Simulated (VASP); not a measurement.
Write the native input for VASP 6.6.1 that does the following.

```
Task                   : single point
Functional             : LDA
Potentials or basis    : VASP PAW LDA potentials, release 64 (Tl_d, Cl)
Cutoff                 : 520 eV
k mesh                 : 7 × 7 × 7
Occupations            : methfessel-paxton, width 0.05 eV
Spin                   : no spin polarisation
Dipole correction      : no
Further INCAR settings : ALGO = Normal; EDIFF = 1e-07; NBANDS = 17
```

The structure of TlCl lies in POSCAR:

```
TlCl
1.0
    4.7702692000      0.0000000000      0.0000000000
    2.3851346000      4.1311743101      0.0000000000
    2.3851346000      1.3770581034      3.8949084919
Tl Cl
1 1
Direct
    0.0000000000      0.0000000000      0.0000000000
    0.5000000000      0.5000000000      0.5000000000
```

The cell comes from a database or a generator and needn't be the stable form of this composition.

The cell isn't the ideal one: volume scaled by 1.15.

These files were run (other wordings do the same):

INCAR

```
SYSTEM = TlCl
PREC     = Accurate       ! precision mode
ENCUT    = 520            ! plane-wave cutoff, eV
EDIFF    = 1E-7           ! SCF threshold, eV
ISMEAR   = 1              ! smearing method
SIGMA    = 0.05           ! smearing width, eV
LREAL    = .FALSE.        ! projectors in reciprocal space
LASPH    = .TRUE.         ! aspherical terms in the spheres
NELM     = 100            ! most SCF steps
ALGO     = Normal         ! electronic algorithm
ISIF     = 2              ! what is computed and relaxed
LWAVE    = .FALSE.        ! write WAVECAR
LCHARG   = .FALSE.        ! write CHGCAR
GGA      = CA             ! functional
NBANDS   = 17             ! bands
```

KPOINTS

```
regular mesh
0
G
  7 7 7
  0 0 0
```

Potentials or basis: VASP PAW LDA potentials, release 64 (Tl_d, Cl).

Launch:

```console
$ cat potpaw_LDA.64/Tl_d/POTCAR potpaw_LDA.64/Cl/POTCAR > POTCAR
$ mpirun -np 1 vasp_std > vasp.out
```

Results of the run:

```
Pressure               : -4.0 GPa
Band gap on the k mesh : 2.76 eV, direct
```

Caveat: spin-orbit coupling is left out, which as a rule narrows the gap of such compounds by several tenths of an eV; an odd mesh through Γ misses points on the zone boundary, where band edges often lie.

It took 15 s on 1 thread of Intel(R) Xeon(R) 6975P-C (Granite Rapids) (shared host), peak memory 0.17 GiB.
